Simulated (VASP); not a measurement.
Input of a VASP 6.6.1 run:

INCAR

```
SYSTEM = Ga2AsP
PREC     = Accurate       ! precision mode
ENCUT    = 900            ! plane-wave cutoff, eV
EDIFF    = 1E-8           ! SCF threshold, eV
ISMEAR   = 0              ! smearing method
SIGMA    = 0.02           ! smearing width, eV
LREAL    = .FALSE.        ! projectors in reciprocal space
LASPH    = .TRUE.         ! aspherical terms in the spheres
NELM     = 100            ! most SCF steps
ALGO     = Normal         ! electronic algorithm
ISIF     = 2              ! what is computed and relaxed
LWAVE    = .FALSE.        ! write WAVECAR
LCHARG   = .FALSE.        ! write CHGCAR
GGA      = PS             ! functional
ADDGRID  = .FALSE.
```

Contents of KPOINTS:

```
regular mesh
0
G
  7 7 7
  0 0 0
```

Contents of POSCAR:

```
Ga2AsP
1.0
    1.9651094380      1.1345564630      6.4172648725
   -1.9651094380      1.1345564630      6.4172648725
    0.0000000000     -2.2691129260      6.4172648725
As Ga P
1 2 1
Direct
    0.8750665300      0.8750665300      0.8750665300
    0.4975089600      0.4975089600      0.4975089600
    0.0024443000      0.0024443000      0.0024443000
    0.3749802200      0.3749802200      0.3749802200
```

Potentials or basis: VASP PAW PBE potentials, release 64 (As, Ga_d, P).

Launch:

```bash
$ cat potpaw_PBE.64/As/POTCAR potpaw_PBE.64/Ga_d/POTCAR potpaw_PBE.64/P/POTCAR > POTCAR
$ mpirun -np 1 vasp_std > vasp.out
```

Problem. What does it give for the pressure?

Solution. -0.3 GPa.

Problem. What does it give for the largest force?

Solution. 0.027 eV/Å.

Forces on the atoms (eV/Å):
```
As   0.000  0.000  0.023
Ga   0.000  0.000 -0.027
Ga   0.000  0.000  0.025
P    0.000  0.000 -0.020
```

Caveat: the PAW data sets were made with another functional, which shifts forces and pressure a little.

Timing: the PBEsol single point behind this (4 atoms in its input) took 34 min (wall time) on one MPI rank of AMD EPYC 7571. The host was shared with other jobs.
